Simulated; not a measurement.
# Cu3Ge (P-6m2): reference runs

How does Cu3Ge come out in PBEsol? The cell is run as given and disturbed.

Everything below comes from runs of the program. Logs are shortened: lines on timing, memory, paths and dates and some standing lists are left out, and cuts for length are marked.

## Step 1: Starting point

It takes space group P-6m2 (No. 187, hexagonal). Conventional cell: a = 2.728 Å, b = 2.728 Å, c = 8.269 Å, α = 90.00°, β = 90.00°, γ = 120.00°. Ge (site symmetry -6m2) is surrounded by 6 Cu at 2.65 Å and 6 Ge at 2.73 Å. Cu (site symmetry 3m) is surrounded by 9 Cu at 2.55 to 2.73 Å and 3 Ge at 2.65 Å. Around Cu (site symmetry -6m2) lie 12 Cu at 2.55 to 2.73 Å.

The cell comes from a database or a generator and needn't be the stable form of this composition.

## Step 2: Single point, PBEsol

input.yaml reads:

```yaml
crystal:
  lattice:
    - [2.7283738311, 0.0, 0.0]
    - [-1.3641869156, 2.3628410488, 0.0]
    - [0.0, 0.0, 8.269485]
  atoms:
    - { symbol: Ge, position: [0.0, 0.0, 0.0] }
    - { symbol: Cu, position: [0.6666666667, 0.3333333333, 0.257692] }
    - { symbol: Cu, position: [0.6666666667, 0.3333333333, 0.742308] }
    - { symbol: Cu, position: [0.0, 0.0, 0.5] }
kpoints:
  mp_grid: { grid: [11, 11, 4] }
scf:
  occupations: { method: fermi_dirac, width: 0.05 }
hamiltonian:
  xc: pbesol
  pseudopotentials: { kind: all_electron, lapw: { basis_error: 0.001 } }
output:
  forces: true
  stress: true
  eigenvalues: true
  populations: true
```

Potentials or basis: all-electron LAPW, scalar-relativistic.

Launch:

```bash
$ dft run input.yaml --threads 2 --pin off --max-ram 8192MiB --backend cpu --events-out ev --progress --plain --runs-dir out
```

The log of the run:

```text
Warning: RAYON_NUM_THREADS=2 ignored (pool sized by the plan → 2); use --threads N
Ge: projections on atomic orbitals take those of the free atom 1s2 2s2 2p6 3s2 3p6 3d10 4s2 4p2, of charge +0.00 (hamiltonian.pseudopotentials.projection_atoms)
Cu: projections on atomic orbitals take those of the free atom 1s2 2s2 2p6 3s2 3p6 3d10 4s1, of charge +0.00 (hamiltonian.pseudopotentials.projection_atoms)
LAPW: plane waves up to 8.824 Å⁻¹, error target 1.0e-3 eV per atom; small_component_spin mean_spin; Cu in spheres of 1.274 Å, 19 of its electrons in bands, Dirac shells []; Ge in spheres of 1.274 Å, 22 of its electrons in bands, Dirac shells [] (how accurate: hamiltonian.pseudopotentials.lapw.basis_error, Limitations)
Engine: dft, aarch64-unknown-linux-gnu
Pseudopotentials: kind: all_electron
Pseudopotential: Ge, LAPW, valence charge 22, lapw/all_electron/scalar/gaussian/Ge, Koelling and Harmon's equation, gaussian nucleus
Pseudopotential: Cu, LAPW, valence charge 19, lapw/all_electron/scalar/gaussian/Cu, Koelling and Harmon's equation, gaussian nucleus
Functional definition: PBEsol
  exchange = pbesol_x
  correlation = pbesol_c
Crystal: 4 atoms, lattice volume = 53.311 Å³
Basis set: ecut = 296.6446348899397 eV, 623 PW (Γ), exchange–correlation at level 2
Bands: 48, of which v1, the nominal top of the filled ones, is band 40 counted from 1 (39 counted from 0)
Symmetry: 12 space group operations
Space group: P-6m2 (ITA 187), of the structure as read, at distance tolerance 3.8e-5 Å
k-points: 48 of 484 (time reversal used)
Non-local potential: Ge, projectors of the file, none
Non-local potential: Cu, projectors of the file, none
Initial density: superposition of atomic densities (chi_scale 0.1, normalization cell, long waves kept (reshape's long-wave potential 0.47 eV rms))
Initial wavefunctions: plane waves of lowest kinetic energy (no species holds an atomic orbital)
Functional: x = pbesol(κ = 0.804, μ = 0.12345679012345678), c = pbesol(β = 0.046)
iter 1 solved again at ethr=4.54e-3 eV; its pass at ethr=1.00e-1 eV (dr2=3.58e0 eV) is discarded
SCF iter   1: F=—  HF=-192071.244360 eV  |F-HF|=—  |Δ(HF+E_count)|=         —  Δρ=5.53e-2  dr2=3.59e0  ethr=4.54e-3  ⟨swp⟩=2.0  Hψ=14993  notcnv=0
preconditioner: auto → Kerker (q_TF=auto, 2.913 Å⁻¹)  [metal: Δε(μ)=0.019 eV  Ē_g=13.789 eV  σ=0.050 eV  W_gap=0.09  n_scr=24 (ndim 8)  ℏωp=34.9 eV  f_vac=0.000  D(μ)=2.13/eV (n_scr^D=12)]
SCF iter   2: F=—  HF=-192076.607233 eV  |F-HF|=—  |Δ(HF+E_count)|=    5.36e0  Δρ=3.70e-2  dr2=3.39e0  ethr=4.54e-3  ⟨swp⟩=3.0  Hψ=7490  notcnv=0
SCF iter   3: F=—  HF=-192068.951958 eV  |F-HF|=—  |Δ(HF+E_count)|=    7.66e0  Δρ=1.14e-2  dr2=4.07e-1  ethr=4.30e-3  ⟨swp⟩=2.0  Hψ=6736  notcnv=0
SCF iter   4: F=—  HF=-192068.094048 eV  |F-HF|=—  |Δ(HF+E_count)|=   8.58e-1  Δρ=1.21e-2  dr2=1.01e-1  ethr=5.15e-4  ⟨swp⟩=2.4  Hψ=7006  notcnv=0
SCF iter   5: F=—  HF=-192068.034841 eV  |F-HF|=—  |Δ(HF+E_count)|=         —  Δρ=8.40e-3  dr2=3.20e-2  ethr=1.28e-4  ⟨swp⟩=2.0  Hψ=6610  notcnv=0
the basis was enlarged: its passes take 178.0 KiB over the memory plan, 2 of 2 planned eigensolver slots
SCF iter   6: F=—  HF=-192067.994073 eV  |F-HF|=—  |Δ(HF+E_count)|=   4.08e-2  Δρ=2.49e-3  dr2=1.71e-2  ethr=4.05e-5  ⟨swp⟩=2.1  Hψ=6650  notcnv=0
SCF iter   7: F=—  HF=-192067.991236 eV  |F-HF|=—  |Δ(HF+E_count)|=   2.84e-3  Δρ=1.88e-3  dr2=5.96e-3  ethr=2.16e-5  ⟨swp⟩=2.0  Hψ=6535  notcnv=0
iter 8 solved again at ethr=6.32e-7 eV; its pass at ethr=7.54e-6 eV (dr2=4.99e-4 eV) is discarded
SCF iter   8: F=—  HF=-192067.990782 eV  |F-HF|=—  |Δ(HF+E_count)|=   4.54e-4  Δρ=3.79e-4  dr2=4.99e-4  ethr=6.32e-7  ⟨swp⟩=2.0  Hψ=11228  notcnv=0
SCF iter   9: F=—  HF=-192067.990693 eV  |F-HF|=—  |Δ(HF+E_count)|=   8.95e-5  Δρ=2.08e-4  dr2=1.17e-4  ethr=6.31e-7  ⟨swp⟩=2.0  Hψ=6536  notcnv=0
SCF iter  10: F=—  HF=-192067.990674 eV  |F-HF|=—  |Δ(HF+E_count)|=   1.89e-5  Δρ=1.26e-4  dr2=3.68e-5  ethr=1.49e-7  ⟨swp⟩=2.0  Hψ=6536  notcnv=0
SCF iter  11: F=—  HF=-192067.990659 eV  |F-HF|=—  |Δ(HF+E_count)|=   1.50e-5  Δρ=6.33e-5  dr2=1.34e-5  ethr=4.65e-8  ⟨swp⟩=2.0  Hψ=6536  notcnv=0
SCF iter  12: F=—  HF=-192067.990655 eV  |F-HF|=—  |Δ(HF+E_count)|=   3.28e-6  Δρ=1.86e-5  dr2=7.81e-7  ethr=1.70e-8  ⟨swp⟩=2.0  Hψ=6536  notcnv=0
SCF iter  13: F=—  HF=-192067.990655 eV  |F-HF|=—  |Δ(HF+E_count)|=   5.23e-8  Δρ=9.47e-6  dr2=1.92e-7  ethr=9.88e-10  ⟨swp⟩=2.0  Hψ=6536  notcnv=0
SCF iter  14: F=-192067.990655 eV  HF=-192067.990655 eV  |F-HF|=2.59e-8  |Δ(HF+E_count)|=   5.97e-8  Δρ=2.99e-6  dr2=1.28e-8  ethr=2.43e-10  ⟨swp⟩=2.0  Hψ=6536  notcnv=0
SCF 1 converged in 14 iterations: F = -192067.990655 eV  dr2 = 1.28e-8
SCF converged after 14 iterations
Free energy (F): -192067.990655 eV
Harris-Foulkes:  -192067.990655 eV  (|F-HF|=2.59e-8)
Internal energy: -192067.982186 eV  (E = F + TS)
E sigma→0 (E₀):  -192067.986420 eV
Entropy (-TS):   -0.008469 eV (-2.117 meV/atom)
Fermi energy:    15.456548 eV
--- Per-component energies (eV) ---
  E_band       = -2064.710078
  E_kinetic    = 195558.488929
  E_xc         = -7538.311033
  E_electrostatic = -380088.160082  (all electrons and nuclei)
  E_smearing   = -0.008469  (= −TS)
  E_closure    = 0.000000  (closes the sum)
  E_atoms      = -192050.598572  (free atoms, spherical and without spin; not in F)
  Σ components = -192067.990655   (vs F -192067.990655, Δ=0.00e0)
  Basis errors (estimates in eV, not in F): energy 2.4e-4 per atom: plane waves 2.2e-4 (1.1e-4 summed), levels above the bands 1.0e-81, relativity 3.0e-9, radial functions 2.4e-5, core shells 7.0e-11; eigenvalues (radial functions only) 1.3e-6; not estimated: angular momenta, meshes, grids; target (lapw.basis_error) 1.0e-3; muffin-tin radii Cu 1.274 Å, Ge 1.274 Å
--- Forces (eV/Å), atoms counted from 1 ---
  atom   1  Ge     0.00000000     0.00000000     0.00000000
  atom   2  Cu     0.00000000     0.00000000     0.03640034
  atom   3  Cu     0.00000000     0.00000000    -0.03640034
  atom   4  Cu    -0.00000000    -0.00000000     0.00000000
  max |Σ_I F_I| component: 1.39e-17 eV/Å
--- Stress (GPa, compression-positive) ---
       -5.150472       0.000000       0.000000
        0.000000      -5.150472       0.000000
        0.000000       0.000000      -6.363015
  P = ⅓ Tr σ = -5.5547 GPa (-55.547 kbar)
--- Band table (eV; the first three rows and the last of 48) ---
  k-point 0: bands = ["-147.9961", "-96.8001", "-96.8001", "-96.4656", "-95.3251", "-95.3251", "-95.2667", "-54.3909", "-54.3875", "-54.2840", "-54.2840", "-54.2838", "-54.2838", "-54.0103", "-53.9658", "-53.9658", "-9.3724", "-9.3724", "-9.3425", "-9.2075", "-9.2075", "2.1196", "7.6892", "7.7291", "10.9302", "11.8691", "12.5249", "12.5249", "12.5994", "12.5994", "12.7542", "12.7542", "12.8745", "13.0117", "13.0117", "13.4065", "13.4065", "13.7240", "13.7833", "13.7833", "16.9541", "26.0556", "26.2957", "26.2957", "26.6592", "31.0105", "31.0105", "32.1095"]
  k-point 1: bands = ["-147.9961", "-96.8001", "-96.8001", "-96.4656", "-95.3251", "-95.3251", "-95.2667", "-54.3909", "-54.3875", "-54.2840", "-54.2840", "-54.2838", "-54.2838", "-54.0103", "-53.9658", "-53.9658", "-9.3724", "-9.3724", "-9.3425", "-9.2075", "-9.2075", "2.1254", "7.0456", "8.7043", "10.7035", "11.7899", "12.5222", "12.5222", "12.6047", "12.6047", "12.7553", "12.7553", "12.8737", "13.0040", "13.0040", "13.2020", "13.4114", "13.4114", "13.7824", "13.7824", "18.0473", "23.4260", "26.2964", "26.2964", "29.4907", "31.0273", "31.0273", "32.1038"]
  k-point 2: bands = ["-147.9961", "-96.8001", "-96.8001", "-96.4656", "-95.3251", "-95.3251", "-95.2667", "-54.3909", "-54.3875", "-54.2840", "-54.2840", "-54.2838", "-54.2838", "-54.0103", "-53.9658", "-53.9658", "-9.3724", "-9.3724", "-9.3425", "-9.2075", "-9.2075", "2.1313", "6.8122", "9.7576", "9.9458", "11.7021", "12.5198", "12.5198", "12.6098", "12.6098", "12.7563", "12.7563", "12.8457", "12.8995", "12.9963", "12.9963", "13.4163", "13.4163", "13.7815", "13.7815", "19.5691", "21.4803", "26.2971", "26.2971", "31.0449", "31.0449", "31.9106", "32.1611"]
  k-point 47: bands = ["-147.9957", "-96.7961", "-96.7961", "-96.4618", "-95.3289", "-95.3280", "-95.2662", "-54.3840", "-54.3827", "-54.3149", "-54.3140", "-54.3072", "-54.3069", "-54.0073", "-53.9949", "-53.9879", "-9.3298", "-9.2967", "-9.2737", "-9.2646", "-9.2014", "9.2014", "10.5170", "11.5139", "11.5457", "11.6949", "11.8613", "11.8694", "12.0564", "12.3543", "12.3625", "12.5609", "13.2151", "13.3193", "13.4845", "13.6345", "13.8364", "13.9773", "14.7394", "16.4308", "17.2624", "18.9553", "19.4522", "19.7756", "20.6443", "20.9505", "22.6266", "22.8809"]
--- Löwdin populations: 4 sites ---
  site symbol       q [e]
     0     Ge     32.4459
     1     Cu     28.6525
     2     Cu     28.6525
     3     Cu     28.8164
  spilling = 0.003635 (of n_electrons = 119.000000)
```

It took 43 s on 2 threads of Arm Neoverse V2, shared host; peak memory 0.53 GiB.

What came out:

```
Free energy            : -192067.9907 eV
Pressure               : -5.6 GPa
Largest force          : 0.036 eV/Å
Band gap on the k mesh : none (metal or under the smearing width)
```

Forces on the atoms (eV/Å):
```
Ge   0.000  0.000  0.000
Cu   0.000  0.000  0.036
Cu   0.000  0.000 -0.036
Cu   0.000  0.000  0.000
```

Levels at points of the mesh, in eV from the Fermi level:
| k point | band 38 | band 39 | band 40 | band 41 | band 42 | band 43 |
| --- | --- | --- | --- | --- | --- | --- |
| (0.00, 0.00, 0.00) | -1.73 | -1.67 | -1.67 | 1.50 | 10.60 | 10.84 |
| (0.00, 0.00, -0.50) | -2.04 | -1.68 | -1.68 | 4.11 | 6.02 | 10.84 |

(Continued in part 2 of 2.)
